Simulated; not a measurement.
TaO2: a faulty run and its cure

Intended: TaO2, PBE, plane waves and PAW. The input:

```yaml
crystal:
  lattice:
    - [5.007146, 0.0, 0.0]
    - [0.0, 5.007146, 0.0]
    - [0.0, 0.0, 2.876101]
  atoms:
    - { symbol: Ta, position: [0.0, 0.0, 0.5] }
    - { symbol: Ta, position: [0.5, 0.5, 0.0] }
    - { symbol: O, position: [0.714724, 0.285276, 0.5] }
    - { symbol: O, position: [0.285276, 0.714724, 0.5] }
    - { symbol: O, position: [0.214724, 0.214724, 0.0] }
    - { symbol: O, position: [0.785276, 0.785276, 0.0] }
basis:
  ecutwfc: 420
kpoints:
  mp_grid: { grid: [8, 8, 12] }
hamiltonian:
  xc: pbe
  hubbard: { sites: [{ species: Fe, l: d, u_eff: 4.0 }] }
scf:
  occupations: { method: gaussian, width: 0.1 }
output:
  forces: true
  stress: true
  eigenvalues: true
```

Command:

```bash
dft run input.yaml --threads 1 --pin off --max-ram 2560MiB --backend cpu --events-out ev --progress --plain --runs-dir out
```

The program printed:

```text
Error: inconsistent input (hamiltonian.hubbard.sites[].species, crystal.atoms): hamiltonian.hubbard: Fe is not a species of this cell
```

Question: Name the fault and the cure.

Answer: The fault is a Hubbard U on a species that isn't in the cell. The entry names no atom of the cell. The cure is the entry removed.

Fix:

```diff
 hamiltonian:
-  hubbard: { sites: [{ species: Fe, l: d, u_eff: 4.0 }] }
```

Result of the mended run: a pressure of -1.12 GPa, a largest force of 0.078 eV/Å.

The mended run took 24 s on 1 thread of Intel(R) Xeon(R) Processor @ 2.50GHz (Skylake/Cascade Lake), with other jobs on the host, peak memory 0.46 GiB.